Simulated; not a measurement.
A 3-atom cell of GeI2 started from a crystallographic database, relaxed with r2SCAN+rVV10: space group P-3m1 (No. 164), trigonal; conventional cell a = 4.224 Å, c = 6.883 Å, 35.46 Å³ an atom. Around Ge lie 6 I at 3.00 Å; around I lie 3 Ge at 3.00 Å. One-shot G0W0@r2SCAN in a PAW code on a 6×6×4 mesh (contour deformation, no spin-orbit coupling), from an r2SCAN gap of 2.219 eV over the mesh points (the G0W0 gap is indirect on the mesh); the number N of bands summed and the screening cutoff rise together. Spin-unpolarised throughout; all numbers are computed.

| N | cutoff (eV) | 1000/N | G0W0 gap (eV) |
| --- | --- | --- | --- |
| 196 | 80 | 5.102 | 2.771 |
| 265 | 100 | 3.774 | 2.814 |
| 607 | 180 | 1.647 | 2.884 |

Problem. Lay a straight line in 1000/N through these rows.

Solution. The slope is -0.0327 eV per unit of 1000/N and the intercept 2.938 eV.

Problem. Predict the gap at N = 1155 (260 eV).

Solution. 2.938 + (-0.0327) × 0.866 = 2.910 eV; the run gives 2.907 eV, -0.003 eV from the line.

Problem. With that run's result added, what limit do the last two rows suggest?

Solution. Their slope is (2.907 − 2.884)/(0.866 − 1.647) = -0.0294, which meets 1/N = 0 at 2.93 eV, against 2.938 eV from the first line. The slope flattens, so the first line overshoots; the k mesh isn't extrapolated.

Spin-orbit coupling is left out, which matters wherever the heavy atoms make up the band edges.

Time and hardware: 4 timed runs behind this (inputs of 3 atoms) took 13 s to 2.8 min of wall time each, on one NVIDIA H100 GPU, with 2 threads of AMD EPYC 7R13 (Zen 3). The hosts were shared, so the times are rough. The program was a development build.
